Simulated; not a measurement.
# Calculated ¹⁷O NMR of the central transition for LaSc3B4O12

Cell: an entry of the Crystallography Open Database (COD), atoms as given.

Space group C2/c (No. 15); a = 7.7270, b = 9.8400, c = 12.0460 Å, β = 105.42°.

```
site  Wyckoff  site symmetry       x       y       z
  La       4e              2  0.5000  0.5355  0.2500
 Sc3       4e              2  0.5000  0.0747  0.2500
 Sc5       8f              1  0.5483  0.7508  0.5254
  B9       8f              1  0.7014  0.8057  0.2258
 B13       8f              1  0.2467  0.0247  0.0004
 O17       8f              1  0.9003  0.9079  0.0657
 O21       8f              1  0.2456  0.1149  0.4934
 O25       8f              1  0.3908  0.0936  0.0686
 O29       8f              1  0.3384  0.2291  0.2943
 O33       8f              1  0.7029  0.0567  0.7411
 O37       8f              1  0.5685  0.7388  0.1477
```

One atom of each set is listed; the run and its k-mesh use a cell of 40 atoms with edges of 6.26, 6.26, 12.05 Å.

Method: Kohn–Sham DFT, PBE, plane waves and PAW, scalar-relativistic, 420 eV cutoff, Γ-centred 4×4×2 k-points, Fermi–Dirac smearing 0.02 eV.

¹⁷O has I = 5/2 and Q = -25.58 mb (Pyykkö 2018); at 18.8 T its Larmor frequency is ν₀ = 108.6 MHz. Only the quadrupole interaction is simulated: positions count from each site's isotropic chemical shift, and J coupling is left out, as are shift anisotropy and dipolar coupling, which fast spinning averages.

(1) Simulate the second-order pattern (fast magic-angle spinning, Gaussian broadening 0.05 kHz) of site O29 (1 B at 1.38 Å, 2 Sc at 2.12 Å; also 1 La at 3.16 Å).

Results:

(1) The calculation gives C_Q = 3.26 MHz and η = 0.98, so ν_Q = 0.489 MHz and the centre of gravity lies at -7.12 ppm (-0.773 kHz).

offset (kHz), height and a bar:
```
   -1.801          0 
   -1.752          0 
   -1.703          5 #
   -1.654         13 ####
   -1.605         15 ####
   -1.556         15 #####
   -1.507         16 #####
   -1.458         16 #####
   -1.409         17 #####
   -1.360         17 #####
   -1.311         18 #####
   -1.262         19 ######
   -1.213         20 ######
   -1.164         21 ######
   -1.115         22 #######
   -1.066         24 #######
   -1.017         27 ########
   -0.968         44 #############
   -0.919         66 ####################
   -0.870         86 ##########################
   -0.821        100 ##############################
   -0.772         74 ######################
   -0.723         57 #################
   -0.674         49 ###############
   -0.625         44 #############
   -0.576         40 ############
   -0.527         37 ###########
   -0.478         34 ##########
   -0.429         32 ##########
   -0.380         30 #########
   -0.331         29 #########
   -0.282         27 ########
   -0.233         26 ########
   -0.184         25 ########
   -0.135         24 #######
   -0.085         23 #######
   -0.036         21 ######
    0.013          7 ##
    0.062          0 
    0.111          0
```

At this cell the PBE pressure is 5 GPa, so with PBE the cell would grow if it were relaxed. The largest force is 0.4 eV/Å, so the atoms aren't at the calculated equilibrium and relaxing them would move these values.

The run behind this (40 atoms in its input) took 84 s (wall time) on one thread of Intel Xeon 6975P-C (Granite Rapids). The command was `dft run input.yaml --threads 1 --pin off --max-ram 3072MiB --backend cpu --events-out ev --progress --plain --runs-dir out`. The host was shared, so the time is rough. The program was a development build.
